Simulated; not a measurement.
## ZrGeTe: computed properties

The calculation used an electronic-structure code, DFT r2SCAN, scalar-relativistic, plane waves, PAW.

Cutoff 500 eV; k points 10×10×4 on the computed 6-atom cell (Γ-centred); Gaussian smearing, width 0.10 eV; no spin polarisation.

The structure is relaxed at this level of theory with its symmetry kept. Whether it is the stable form of this composition wasn't checked.

```
Zr Ge Te
1.0
     3.76569    0.00000    0.00000
     0.00000    3.76569    0.00000
     0.00000    0.00000   10.05208
Zr Ge Te
2 2 2
Direct
  0.00000 0.50000 0.21489
  0.50000 0.00000 0.78511
  0.00000 0.00000 0.00000
  0.50000 0.50000 0.00000
  0.00000 0.50000 0.65485
  0.50000 0.00000 0.34515
```

```
Space group                                                       : P4/nmm (No. 129)
Volume per atom                                                   : 23.76 Å³
Formation energy from the elements' standard states (uncorrected) : -0.898 eV/atom
Generalised Kohn–Sham band gap                                    : none (metal)
Density of states at the Fermi level                              : 1.32 states/eV per cell
Löwdin character within 0.5 eV of the Fermi level                 : Zr 4d 62 %, Ge 4p 18 %, Te 5p 13 %
Bader charges (e)                                                 : Zr (2 in the cell) 1.62, Ge (2 in the cell) -0.65, Te (2 in the cell) -0.97
```

Spin-orbit coupling is left out, which matters for the bands of heavy elements. The cell holds layers, and where no dispersion correction was added their binding is poorly described.

Cost: 4 timed runs behind this (inputs of 2 to 6 atoms) needed 4.8 s to 3.4 min of wall time each, on 1 to 4 threads (processor not recorded). Among them: r2SCAN single point, 3.4 min on one thread. The program was a development build.
